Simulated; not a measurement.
Mo on a mismatched substrate

Computed with DFT PBEsol, scalar-relativistic, plane waves, PAW. Run with 420 eV cutoff, 16×16×16 k-mesh, Gaussian smearing of 0.10 eV, no spin polarisation.

Starting point, cell and atoms relaxed:

```xyz
2
Lattice="3.1293 0.0000 0.0000 0.0000 3.1293 0.0000 0.0000 0.0000 3.1293" Properties=species:S:1:pos:R:3 pbc="T T T"
Mo    0.0000    0.0000    0.0000
Mo    1.5647    1.5647    1.5647
```

The a-b plane is strained alike in both directions, as on a substrate, while c and the atoms relax within the symmetry that the strain leaves. Stress is positive in compression; energies are free energies at the smearing used, per atom. In a metal the modulus and the response of c depend on the k mesh and the smearing, and in simple metals such as Al they can be off by tens of per cent.

```
strain (%) c (Å)  σ in plane (GPa)  ΔE (meV/atom)
      -6.0  3.3123             35.14         203.27
      -4.0  3.2340             23.88          89.95
      -2.0  3.1753             11.81          22.36
      +0.0  3.1293              0.06           0.00
      +2.0  3.0878            -10.08          19.94
      +4.0  3.0480            -18.64          75.88
      +6.0  3.0044            -25.19         161.71
```

Get the biaxial modulus twice, from the stresses and from the energies of the innermost pair.

From stress: M = −Δσ/Δε = (11.81 − (-10.08)) / 0.040 = 547 GPa. Two in-plane directions each store σε/2, so the energy density is Mε²: M = (mean ΔE)/(V ε²) = 21.15 meV / (15.322 Å³ × 0.020²) × 0.16022 GPa Å³/meV = 553 GPa. The two agree.

How well does Mε², with M from the stresses, predict the outermost points?

188.4 meV predicted against 203.3 computed at -6.0 %; 188.4 meV predicted against 161.7 computed at +6.0 %. Compression costs more than stretching, the usual sign of bonds that stiffen as they shorten.

How does c respond, and up to what thickness can a film with 1 % or 2 % misfit stay coherent on a thick substrate?

c answers with ε_c = −0.70 ε. In an isotropic solid that ratio is 2ν/(1 − ν), so ν = r/(2 + r) = 0.26. A film of thickness h stores Mε²h per area, 54.7 mJ/m² per nm at 1 %. The Matthews–Blakeslee balance for pure edge misfit dislocations, h = b/(8πf(1 + ν)) × (ln(h/b) + 1), with b taken as the in-plane vector a = 3.13 Å, solved by iteration, gives 3.3 nm at f = 1 % and 1.1 nm at 2 %. This is an isotropic estimate in which the moduli cancel; the real Burgers vector, glide system, anisotropy and slow kinetics can shift it by a factor of a few, mostly upward.

Wall time of the runs with 2 atoms in the input, where recorded: PBEsol single point, 4.2 s; PBEsol cell relaxation (6 runs), 49 to 64 s each. They ran on one thread of Arm Neoverse V2. Launch command: `dft run input.yaml --threads 1 --pin off --max-ram 2560MiB --backend cpu --events-out ev --progress --plain --runs-dir out`. This isn't a like-for-like benchmark. The hosts were shared with other jobs. The program was a development build.
